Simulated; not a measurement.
Two inputs for RbLi7Si2O8

This input was run with an electronic-structure code:

```yaml
crystal:
  lattice:
    - [7.879133, -3.204797, 0.0]
    - [7.879133, 3.204797, 0.0]
    - [-0.07069, 0.0, 7.828949]
  atoms:
    - { symbol: Rb, position: [0.244826, 0.244826, 0.469527] }
    - { symbol: Rb, position: [0.755174, 0.755174, 0.530473] }
    - { symbol: Li, position: [0.187267, 0.678605, 0.368606] }
    - { symbol: Li, position: [0.321395, 0.812733, 0.631394] }
    - { symbol: Li, position: [0.678605, 0.187267, 0.368606] }
    - { symbol: Li, position: [0.932263, 0.932263, 0.713027] }
    - { symbol: Li, position: [0.557369, 0.073043, 0.870428] }
    - { symbol: Li, position: [0.812733, 0.321395, 0.631394] }
    - { symbol: Li, position: [0.067737, 0.067737, 0.286973] }
    - { symbol: Li, position: [0.5, 0.5, 0.0] }
    - { symbol: Li, position: [0.073043, 0.557369, 0.870428] }
    - { symbol: Li, position: [0.642324, 0.642324, 0.864562] }
    - { symbol: Li, position: [0.926957, 0.442631, 0.129572] }
    - { symbol: Li, position: [0.442631, 0.926957, 0.129572] }
    - { symbol: Li, position: [0.357676, 0.357676, 0.135438] }
    - { symbol: Li, position: [0.0, 0.0, 0.0] }
    - { symbol: Si, position: [0.429362, 0.429362, 0.707286] }
    - { symbol: Si, position: [0.570638, 0.570638, 0.292714] }
    - { symbol: Si, position: [0.853424, 0.853424, 0.140017] }
    - { symbol: Si, position: [0.146576, 0.146576, 0.859983] }
    - { symbol: O, position: [0.872218, 0.872218, 0.931696] }
    - { symbol: O, position: [0.815093, 0.381301, 0.393707] }
    - { symbol: O, position: [0.947848, 0.947848, 0.236468] }
    - { symbol: O, position: [0.467474, 0.467474, 0.250149] }
    - { symbol: O, position: [0.413661, 0.979204, 0.806212] }
    - { symbol: O, position: [0.615956, 0.615956, 0.102106] }
    - { symbol: O, position: [0.052152, 0.052152, 0.763532] }
    - { symbol: O, position: [0.127782, 0.127782, 0.068304] }
    - { symbol: O, position: [0.020796, 0.586339, 0.193788] }
    - { symbol: O, position: [0.618699, 0.184907, 0.606293] }
    - { symbol: O, position: [0.384044, 0.384044, 0.897894] }
    - { symbol: O, position: [0.184907, 0.618699, 0.606293] }
    - { symbol: O, position: [0.381301, 0.815093, 0.393707] }
    - { symbol: O, position: [0.586339, 0.020796, 0.193788] }
    - { symbol: O, position: [0.979204, 0.413661, 0.806212] }
    - { symbol: O, position: [0.532526, 0.532526, 0.749851] }
kpoints:
  mp_grid: { grid: [4, 4, 3] }
scf:
  occupations: { method: fermi_dirac, width: 0.02 }
  lower_state_search: "off"
hamiltonian:
  xc: pbe
  pseudopotentials: { kind: paw }
output:
  forces: true
  stress: true
  populations: true
  efg:
    quadrupole_moments_barn: { Rb: 0.1335, Li: -0.0401, O: -0.02558 }
    contact_densities: true
```

```sh
dft run input.yaml --threads 1 --pin off --max-ram 2560MiB --backend cpu --events-out ev --progress --plain --runs-dir out
```

It converged. Of its output the block on the nuclei alone is shown, without the SCF iterations, energies, forces and stress (one atom of each set, the first 14 sets):

```
--- PAW observables at the nuclei: V_zz in 10²¹ V/m², potentials from the cell's mean, atoms counted from 1 ---
  atom   1  Rb V_zz =    +2.482924   η = 0.3718   by run symmetry: allowed   C_q = +8.0149 MHz
            electrostatic potential = -5304.007998 V   contact ρ = 361971.010321 e/Å³
  atom   3  Li V_zz =    +0.322913   η = 0.4079   by run symmetry: allowed   C_q = -0.3131 MHz
            electrostatic potential = -168.411983 V   contact ρ = 94.616886 e/Å³
  atom   6  Li V_zz =    -0.121038   η = 0.6595   by run symmetry: allowed   C_q = +0.1174 MHz
            electrostatic potential = -168.226211 V   contact ρ = 94.556829 e/Å³
  atom   7  Li V_zz =    +0.327311   η = 0.3428   by run symmetry: allowed   C_q = -0.3174 MHz
            electrostatic potential = -168.409896 V   contact ρ = 94.623568 e/Å³
  atom  10  Li V_zz =    +0.406915   η = 0.1456   by run symmetry: allowed   C_q = -0.3946 MHz
            electrostatic potential = -167.929033 V   contact ρ = 94.574756 e/Å³
  atom  12  Li V_zz =    -0.096296   η = 0.3912   by run symmetry: allowed   C_q = +0.0934 MHz
            electrostatic potential = -168.267694 V   contact ρ = 94.571235 e/Å³
  atom  16  Li V_zz =    +0.376550   η = 0.1759   by run symmetry: allowed   C_q = -0.3651 MHz
            electrostatic potential = -167.484957 V   contact ρ = 94.512362 e/Å³
  atom  17  Si V_zz =    +0.993808   η = 0.9019   by run symmetry: allowed
            electrostatic potential = -1356.333006 V   contact ρ = 12803.087373 e/Å³
  atom  19  Si V_zz =    -1.030565   η = 0.6636   by run symmetry: allowed
            electrostatic potential = -1356.262235 V   contact ρ = 12803.125708 e/Å³
  atom  21  O  V_zz =    +4.612385   η = 0.4852   by run symmetry: allowed   C_q = -2.8529 MHz
            electrostatic potential = -620.225070 V   contact ρ = 2155.188393 e/Å³
  atom  22  O  V_zz =    +4.764033   η = 0.2623   by run symmetry: allowed   C_q = -2.9467 MHz
            electrostatic potential = -620.323605 V   contact ρ = 2155.734586 e/Å³
  atom  23  O  V_zz =    +4.442194   η = 0.5254   by run symmetry: allowed   C_q = -2.7476 MHz
            electrostatic potential = -620.246399 V   contact ρ = 2155.112388 e/Å³
  atom  24  O  V_zz =    +4.839037   η = 0.2487   by run symmetry: allowed   C_q = -2.9930 MHz
            electrostatic potential = -620.367399 V   contact ρ = 2155.030767 e/Å³
  atom  25  O  V_zz =    +4.675301   η = 0.2607   by run symmetry: allowed   C_q = -2.8918 MHz
            electrostatic potential = -620.264154 V   contact ρ = 2155.749737 e/Å³
```

Task: Can these gradients be trusted, and how do they compare with a run on standard settings?

Result: They agree with the standard run. Against the standard input the change is `scf.lower_state_search`: not typed → off. A site carries the number of its first atom; V_zz in 10²¹ V/m².

| site | atom | V_zz standard | η standard | V_zz here | η here |
| --- | --- | --- | --- | --- | --- |
| Rb | 1 | 2.48 | 0.37 | 2.48 | 0.37 |
| Li3 | 3 | 0.32 | 0.41 | 0.32 | 0.41 |
| Li6 | 6 | -0.12 | 0.66 | -0.12 | 0.66 |
| Li7 | 7 | 0.33 | 0.34 | 0.33 | 0.34 |
| Si17 | 17 | 0.99 | 0.90 | 0.99 | 0.90 |
| Si19 | 19 | -1.03 | 0.66 | -1.03 | 0.66 |
| O21 | 21 | 4.61 | 0.49 | 4.61 | 0.49 |
| O22 | 22 | 4.76 | 0.26 | 4.76 | 0.26 |
| O23 | 23 | 4.44 | 0.53 | 4.44 | 0.53 |
| O24 | 24 | 4.84 | 0.25 | 4.84 | 0.25 |
| O25 | 25 | 4.68 | 0.26 | 4.68 | 0.26 |
| O26 | 26 | 4.70 | 0.27 | 4.70 | 0.27 |

All printed values agree. The table leaves out 3 of the 15 sites, with |V_zz| up to 0.41; their tensors move by 0.01 at most along any direction. Mixing, solver and start steer the path to self-consistency, not the state that is reached here. SCF iterations: 8 and 8.

On the reference run: Without spin–orbit coupling (the program notes it for Rb) the gradients can shift by some per cent, and by up to a factor of two, as the program warns. With these PAW files V_zz is typically within 2 to 3 % of all-electron values, but misses above 10 % occur on Li.

Time and hardware: of two timed runs behind this (inputs of 36 atoms), the shorter took 1.7 min of wall time and the longer 1.9 min, on one thread of Arm Neoverse V2. The hosts were shared, and the program was a development build.
